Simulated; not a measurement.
**NbIr: how the settings move a relaxation**

Question: which choices in the input matter for NbIr?

Method: reference: DFT, PBEsol, PAW with the program's default frozen-core files, scalar-relativistic; relaxation of cell and atoms.

## 1. The structure to begin with

It takes space group P4/mmm (No. 123, tetragonal). The conventional cell has a = 2.850 Å, b = 2.850 Å, c = 3.861 Å, α = 90.00°, β = 90.00°, γ = 90.00°. Nb (site symmetry 4/mmm) has 8 Ir at 2.79 Å and 4 Nb at 2.85 Å as nearest neighbours. Around Ir (site symmetry 4/mmm) lie 8 Nb at 2.79 Å and 4 Ir at 2.85 Å.

Structure file:

```cif
data_structure
_symmetry_space_group_name_H-M 'P4/mmm'
_symmetry_Int_Tables_number 123
_cell_length_a 2.8503
_cell_length_b 2.8503
_cell_length_c 3.8610
_cell_angle_alpha 90.000
_cell_angle_beta 90.000
_cell_angle_gamma 90.000
_cell_volume 31.37
loop_
_atom_site_label
_atom_site_type_symbol
_atom_site_symmetry_multiplicity
_atom_site_Wyckoff_symbol
_atom_site_fract_x
_atom_site_fract_y
_atom_site_fract_z
_atom_site_occupancy
Nb1 Nb 1 d 0.50000 0.50000 0.50000 1
Ir1 Ir 1 a 0.00000 0.00000 0.00000 1
```

## 2. Baseline

The input, input.yaml:

```yaml
crystal:
  lattice:
    - [2.850347435, 0.0, 0.0]
    - [0.0, 2.850347435, 0.0]
    - [0.0, 0.0, 3.861]
  atoms:
    - { symbol: Nb, position: [0.5, 0.5, 0.5] }
    - { symbol: Ir, position: [0.0, 0.0, 0.0] }
kpoints:
  mp_grid: { grid: [14, 14, 10] }
scf:
  occupations: { method: fermi_dirac, width: 0.08 }
hamiltonian:
  xc: pbesol
  pseudopotentials: { kind: paw }
relax:
  f_tol: 0.002
  max_steps: 80
  cell: {}
output:
  forces: true
  stress: true
```

Run with:

```bash
$ dft run input.yaml --threads 1 --pin off --max-ram 3072MiB --backend cpu --events-out ev --progress --plain --runs-dir out
```

## 3. Changing settings: starting moments, eigensolver.kind davidson, spin_polarized true

The input, input.yaml:

```yaml
crystal:
  lattice:
    - [2.850347435, 0.0, 0.0]
    - [0.0, 2.850347435, 0.0]
    - [0.0, 0.0, 3.861]
  atoms:
    - { symbol: Nb, position: [0.5, 0.5, 0.5], spin: 3.0 }
    - { symbol: Ir, position: [0.0, 0.0, 0.0], spin: 1.0 }
kpoints:
  mp_grid: { grid: [14, 14, 10] }
scf:
  occupations: { method: fermi_dirac, width: 0.08 }
  eigensolver: { kind: davidson }
hamiltonian:
  xc: pbesol
  pseudopotentials: { kind: paw }
relax:
  f_tol: 0.002
  max_steps: 80
  cell: {}
output:
  forces: true
  stress: true
magnetization:
  spin_polarized: true
```

Before running it: what results should come out? Wanted: for each run, ending; energy change; pressure; gap; force.

**Answer**, as computed:

| run | ending | energy change | pressure (GPa) | gap (eV) | force (eV/Å) | cycles | time |
| --- | --- | --- | --- | --- | --- | --- | --- |
| reference | converged | 0 | 0.0 | 0.00 | 0.00 | 33 | 27 s |
| 1: starting moments, eigensolver.kind davidson, spin_polarized true | converged | 0.0 meV/atom | 0.0 | 0.00 | 0.00 | 49 | 64 s |

What this shows: With the changed spin polarisation and solver the energy stays within 0.5 meV/atom: no moment survives, so both runs end on the same non-magnetic state.

Run times: of two timed runs behind this (inputs of 2 atoms), the shorter took 27 s of wall time and the longer 64 s, on one thread of Intel Xeon Platinum 8488C (Sapphire Rapids). Of these: PBEsol relaxation, 27 s. The hosts were shared with other jobs. The program was a development build.
